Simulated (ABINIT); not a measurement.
Runs of ABINIT 10.8.3 (patched build) on ZnAg. It takes space group Pm-3m (No. 221, cubic). The conventional cell has a = 3.156 Å, b = 3.156 Å, c = 3.156 Å, α = 90.00°, β = 90.00°, γ = 90.00°. Ag (site symmetry m-3m) is surrounded by 8 Zn at 2.73 Å. Around Zn (site symmetry m-3m) lie 8 Ag at 2.73 Å. 

```csv
task,level,potentials or basis,cell,k mesh,cutoff (eV),smearing,cell freedom (optcell),optimiser (ionmov),cutoff smearing ecutsm (Ha),force stop (Ha/bohr),fine-grid cutoff,gap on the mesh (eV),pressure (GPa)
relaxation of cell and atoms,PBEsol,JTH PAW PBE v2.0,relaxed,6 × 6 × 6,599,fermi-dirac 0.05 eV,2,2,0.5,2e-05,1197.3 eV,none,0.0
positron lifetime,PBEsol,JTH PAW PBE v2.0,as given,6 × 6 × 6,435,gaussian 0.136 eV,-,-,-,-,870.764 eV,none,-
phonons,PBEsol,JTH PAW PBE v2.0,cell relaxed at zero pressure by an earlier run,10 × 10 × 10,599,fermi-dirac 0.2 eV,-,-,0.5,-,1197.3 eV,none,-0.4
optical spectrum,LDA,PseudoDojo NC SR LDA v0.4.1 standard,as given,"12 × 12 × 12, shifted",1088,cold (ABINIT) 0.2 eV,-,-,-,-,-,-,-8.6
single point,LDA,PseudoDojo NC SR LDA v0.4.1 standard,as given,6 × 6 × 6,1088,fermi-dirac 0.05 eV,-,-,-,-,-,none,-8.0
single point,PBEsol,JTH PAW PBE v2.0,cell relaxed,6 × 6 × 6,599,fermi-dirac 0.05 eV,-,-,-,-,1197.3 eV,none,(a)
```

Alike in all rows: no spin polarisation.

**Question.** Fill in the values left out.

**Answer.** (a) -0.3.

Caveats: the PAW data sets were made with another functional, which shifts forces and pressure a little (some runs); the PAW basis is incomplete for the positron (some runs); the intraband (Drude) term is left out (some runs); spectra need much finer meshes, so this one isn't converged (some runs); independent-particle spectra lack excitons (some runs).

A k mesh can miss the band edges, and the runs leave out spin-orbit coupling on Ag.

A gap of «none» marks a metal or a gap under the smearing width.

The runs don't all hold the same shells in valence.

Cost: 6 timed runs behind this took 12 s to 5.9 min of wall time each (median 77 s), on one thread of AMD EPYC 9R45 (Zen 5) or Arm Neoverse V1. Among them: PBEsol single point (2 atoms), 20 s; LDA single point (2 atoms), 35 s; PBEsol cell relaxation (2 atoms), 2 min; PBEsol phonon run, 2.5 min. The times give a sense of scale, and aren't a controlled comparison. The hosts were shared with other jobs, which can slow a run.
